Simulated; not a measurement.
## Charge transition levels of the Sb on the Ga site in GaP, term by term

Level of theory: DFT PBE, scalar-relativistic, plane waves, PAW. Run with 420 eV cutoff, 2×2×2 k-mesh, shifted by half a step, Gaussian smearing of 0.01 eV, collinear spin in charge +1 alone.

Host crystal, relaxed:

```yaml
crystal:
  lattice:
    - [0.00000, 2.75256, 2.75256]
    - [2.75256, 0.00000, 2.75256]
    - [2.75256, 2.75256, 0.00000]
  atoms:
    - { symbol: Ga, position: [0.00000, 0.00000, 0.00000] }
    - { symbol: P, position: [0.25000, 0.25000, 0.25000] }
```

The Sb on the Ga site was set at (0.000, 0.000, 0.000) of the host cell, in a supercell of 32 sites (667 Å³), relaxed at fixed cell in each charge q. The host's Kohn–Sham gap is 1.58 eV and its static dielectric constant 12.9 (mean). For each charge: the supercell's free energy over the neutral one with q electrons exchanged at the valence band top, F(q) − F(0) + qE_v; the image-charge term; and the term that aligns the potential far from the defect with the host's.

Spin-orbit coupling is left out, which matters for the bands and energies of heavy elements.

```json
{"q": "+2", "F(q) − F(0) + qE_v (eV)": "-2.576", "image charge (eV)": "0.741", "alignment (eV)": "0.523"}
{"q": "+1", "F(q) − F(0) + qE_v (eV)": "-1.325", "image charge (eV)": "0.185", "alignment (eV)": "0.277"}
{"q": "0", "F(q) − F(0) + qE_v (eV)": "0.000", "image charge (eV)": "0.000", "alignment (eV)": "0.000"}
```

**Question.** Add the terms and find the levels between neighbouring charges, ε(q/q′) = [A(q′) − A(q)]/(q − q′), with and without the two corrections.

**Answer.** A(q): -1.313 eV for +2, -0.863 eV for +1, 0.000 eV for 0.
```csv
level,corrected (eV over E_v),uncorrected (eV)
(+2/+1),0.45,1.25
(+1/0),0.86,1.32
```

As a check, a point charge in a simple cubic cell of this volume has q²αe²/(2εL) = 0.182 q² eV (e² = 14.40 eV Å, α = 2.837, L = 8.74 Å); the shape of the real cell can change it somewhat. The term grows as q², so it pushes donor levels down and acceptor levels up. The program doubts the alignment for q = +2, +1, so levels beside it are uncertain by about that term.

**Question.** Which of these charges is lowest with the Fermi level at the valence band top, at mid-gap and at the conduction band bottom?

**Answer.** The line A(q) + qE_F that lies lowest gives the charge: +2 at E_F = 0.00 eV, +1 at E_F = 0.79 eV, 0 at E_F = 1.58 eV. In charge +1 the cell has partly filled levels, from a carrier spread over the host's bands, a defect level that the small cell broadens into a band, or a degenerate defect level that the symmetric start can't split, so the levels beside it are doubtful. Charges beyond those computed could lie lower near the band edges.

**Question.** The neutral defect forms at 2.93 eV with atoms taken from and returned to the elements. What are the formation energies at those three Fermi levels, and what share of sites would hold the defect at 1200 K with E_F at mid-gap, if the host still stood at that temperature?

**Answer.** E_f = E_f(0) + A(q) + qE_F = 1.61, 2.85, 2.93 eV. In the dilute limit the share is exp(−E_f/k_BT) = exp(−2.854/0.1034) = 1.0×10⁻¹², leaving out degeneracy and vibrational entropy. Both elements stand at their elemental potentials, a limit that the host or competing compounds often put out of reach. The small cell and the narrow Kohn–Sham gap leave errors of tenths of an eV or more, which change the share by orders of magnitude.

Time and hardware: 7 of the runs behind this (inputs of 2 to 32 atoms) needed 5.6 s to 2.7 min of wall time each (median 28 s), on 1 to 4 threads of Arm Neoverse V1 or Intel Xeon Platinum 8259CL (Skylake/Cascade Lake), where recorded. Among them: PBE single point, 14 s on 4 threads; PBE relaxation (3 runs), 70 s to 2.7 min each on 4 threads. Launch command of the longest: `dft run input.yaml --threads 4 --pin off --max-ram 10240MiB --backend cpu --events-out ev --progress --plain --runs-dir out`. This isn't a like-for-like benchmark. Some machines were shared with other jobs. The program was a development build.
